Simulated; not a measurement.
# CaH₄Cl₂O₂ — O-17 NMR of the central transition

Cell: a refined structure from the COD, ions relaxed with PBE at fixed cell.

Space group Pbcn (No. 60); a = 5.8930, b = 7.4690, c = 12.0700 Å.

```csv
site,Wyckoff,site symmetry,x,y,z
Ca,4c,.2.,0.0000,0.2049,0.2500
H5,8d,1,0.4178,0.2647,0.1161
H13,8d,1,0.2642,0.1480,0.0373
Cl,8d,1,0.7166,0.4325,0.1349
O,8d,1,0.2719,0.2007,0.1119
```

One atom of each set is listed.

Computed with an electronic-structure code: DFT, PBE, plane waves and PAW, scalar-relativistic, 420 eV cutoff, Γ-centred 4×3×2 k-points, Fermi–Dirac smearing 0.02 eV.

O-17 has I = 5/2 and Q = -25.58 mb (Pyykkö 2018); at 7.05 T its Larmor frequency is ν₀ = 40.7 MHz. Only the quadrupole interaction is simulated: positions count from each site's isotropic chemical shift, and J coupling is left out, as are shift anisotropy and dipolar coupling, which fast spinning averages.

(1) What does the O-17 spectrum (fast magic-angle spinning) show for each site?

Answers

(1) 

| site | first shell | C_Q (MHz) | η | P_Q (MHz) | δ_QIS (ppm) | breadth (kHz) |
| --- | --- | --- | --- | --- | --- | --- |
| O | 2 H at 0.98–0.99 Å, angle 106°; also 1 Ca at 2.31 Å | 8.98 | 0.73 | 9.74 | -343 | 32.0 |

δ_QIS = −(ν_Q²/30ν₀²)[I(I+1) − 3/4](1 + η²/3) × 10⁶ ppm with ν_Q = 3|C_Q|/[2I(2I−1)]; it falls as 1/B₀² in ppm, and the breadth as 1/B₀ in kHz.

The broadest static pattern spans 103 kHz. The table holds for spinning faster than that; slower spinning leaves sidebands.

At O V_zz stands upright on the plane of its two bonds (within 1°).

The relaxation (8 steps) took 5.1 min of wall time (5.1 min of CPU time) and 1.1 GiB at its peak, on 1 thread of Arm Neoverse V2 (aarch64; 8 cores open to the job, memory cap 3.0 GiB, no GPU), a shared host with a load of 0.3 a core.
